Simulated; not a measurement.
Mg3Ti: convergence with k mesh

The system is Mg3Ti.

```
CELL_PARAMETERS angstrom
-1.53482 5.09108 2.71122
1.53482 -5.09108 2.71122
1.53482 5.09108 -2.71122
ATOMIC_POSITIONS crystal
Ti 0.33333 0.33333 0.00000
Mg 0.25075 0.00038 0.25037
Mg 0.75001 0.00038 0.74963
Mg 0.83258 0.33258 0.50000
```

The cell comes from a database or a generator and needn't be the stable form of this composition.

```yaml
Program: an electronic-structure code
Task: convergence study
Functional: PBEsol
Potentials_or_basis: JTH PAW
Cutoff: "1230 eV (not typed: the program's choice for these potentials)"
k_mesh: 3 × 3 × 3
Occupations: cold, width 0.05 eV
Spin: no spin polarisation
```

These are the settings of the first run; the series varies k mesh, with any setting tied to it.

Hardware: 2 threads of AMD EPYC 9R45 96-Core Processor (Zen 5) (shared host).

**Question.** The values tried are 3 × 3 × 3, 4 × 4 × 4, 5 × 5 × 5, 6 × 6 × 6, 7 × 7 × 7, 9 × 9 × 9, 11 × 11 × 11, 14 × 14 × 14, 16 × 16 × 16, loosest first. From which on does the largest force stay within 0.005 eV/Å of the tightest run that finished?

**Answer.** From 11 × 11 × 11 on.

| k mesh | energy less the tightest run, at zero smearing (meV/atom) | pressure (GPa) | largest force (eV/Å) | SCF cycles | CPU time (s) | peak memory (GiB) |
| --- | --- | --- | --- | --- | --- | --- |
| 3 × 3 × 3 | 33.79 | -2.00 | 0.141 | 13 | 3.6 | 0.55 |
| 4 × 4 × 4 | -17.09 | -1.92 | 0.113 | 10 | 5.5 | 0.6 |
| 5 × 5 × 5 | 4.57 | -1.85 | 0.102 | 12 | 9 | 0.64 |
| 6 × 6 × 6 | 5.04 | -1.88 | 0.120 | 11 | 14 | 0.78 |
| 7 × 7 × 7 | -0.78 | -1.91 | 0.114 | 10 | 18 | 0.91 |
| 9 × 9 × 9 | 0.84 | -1.91 | 0.115 | 10 | 37 | 1.3 |
| 11 × 11 × 11 | 0.17 | -1.90 | 0.109 | 11 | 71 | 1.9 |
| 14 × 14 × 14 | 0.50 | -1.90 | 0.112 | 11 | 140 | 3.2 |
| 16 × 16 × 16 | 0.00 | -1.90 | 0.109 | 10 | 190 | 4.4 |

Against the tightest run, the energy stays within 1 meV/atom from 7 × 7 × 7 on; the pressure stays within 0.1 GPa from 3 × 3 × 3 on. Meshes of other sizes hit other points, so gaps and Fermi surfaces needn't settle smoothly. The tightest run that finished is the yardstick and may itself not be fully converged.
